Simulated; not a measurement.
Field gradients of BaNaH3Pd from run to run

Cell of run 1: a measured structure from the Crystallography Open Database (COD).

Space group P6_3/mmc (No. 194); a = 6.0480, c = 6.0610 Å, γ = 120.00°.

| site | Wyckoff | site symmetry | x | y | z |
| --- | --- | --- | --- | --- | --- |
| Na | 2a | -3m. | 0.0000 | 0.0000 | 0.0000 |
| Ba | 2d | -6m2 | 0.6667 | 0.3333 | 0.2500 |
| H | 6h | mm2 | 0.1562 | 0.3125 | 0.2500 |
| Pd | 2c | -6m2 | 0.3333 | 0.6667 | 0.2500 |

One atom of each set is listed.

Relaxed positions (PBE, cell held):

Na (0.0000, 0.0000, 0.0000)
Ba (0.6667, 0.3333, 0.2500)
H (0.1679, 0.3358, 0.2500)
Pd (0.3333, 0.6667, 0.2500)

All runs are DFT with the program (plane waves and PAW, scalar-relativistic unless spin–orbit coupling is named, Γ-centred meshes, Fermi–Dirac smearing where given) in this cell.

Run 1: PBE, atoms as given; 420 eV, 6×6×5 k-points, smearing 0.05 eV.
Run 2: PBE, atoms relaxed; 420 eV, 6×6×5 k-points, smearing 0.05 eV.
Run 3: r2SCAN, at the relaxed atoms; 500 eV, 6×6×5 k-points, smearing 0.05 eV.
Run 4: PBE with spin–orbit coupling, at the relaxed atoms; 420 eV, 6×6×5 k-points, smearing 0.05 eV.

```json
{"run": "1", "Na V_zz (η)": "-0.40 (0.00)", "Ba V_zz (η)": "12.22 (0.00)", "H V_zz (η)": "0.45 (0.24)", "Pd V_zz (η)": "29.0 (0.00)"}
{"run": "2", "Na V_zz (η)": "-0.13 (0.00)", "Ba V_zz (η)": "11.70 (0.00)", "H V_zz (η)": "0.74 (0.11)", "Pd V_zz (η)": "32.3 (0.00)"}
{"run": "3", "Na V_zz (η)": "?", "Ba V_zz (η)": "?", "H V_zz (η)": "?", "Pd V_zz (η)": "?"}
{"run": "4", "Na V_zz (η)": "-0.12 (0.00)", "Ba V_zz (η)": "11.64 (0.00)", "H V_zz (η)": "0.74 (0.11)", "Pd V_zz (η)": "32.2 (0.00)"}
```

V_zz in 10²¹ V/m².

Problem. Estimate the row of run 3.

Solution. Na: -0.15 (0.00); Ba: 11.34 (0.00); H: 0.73 (0.12); Pd: 35.6 (0.00). It lies nearest to run 2, from whose tensors on these sites it differs by 3.22 at most (largest principal value of the difference, on Pd). Taken one at a time, the positions of the atoms (as given or relaxed) move the tensors on these sites by up to 3.31 (largest principal value of the change, on Pd), the functional (r2SCAN with its higher cutoff) by 3.22 (Pd), spin–orbit coupling by 0.13 (Pd).

With these PAW files V_zz is typically within 2 to 3 % of all-electron values, but misses above 10 % occur on Pd. In run 1 the atoms aren't at the calculated equilibrium (largest force 0.88 eV/Å).

Time and hardware: 4 timed runs behind this (inputs of 12 atoms) took 15 s to 2.4 min of wall time each, on one thread of Arm Neoverse V2. Launch command: `dft run input.yaml --threads 1 --pin off --max-ram 2560MiB --backend cpu --events-out ev --progress --plain --runs-dir out`. The hosts were shared, so the times are rough. The program was a development build.
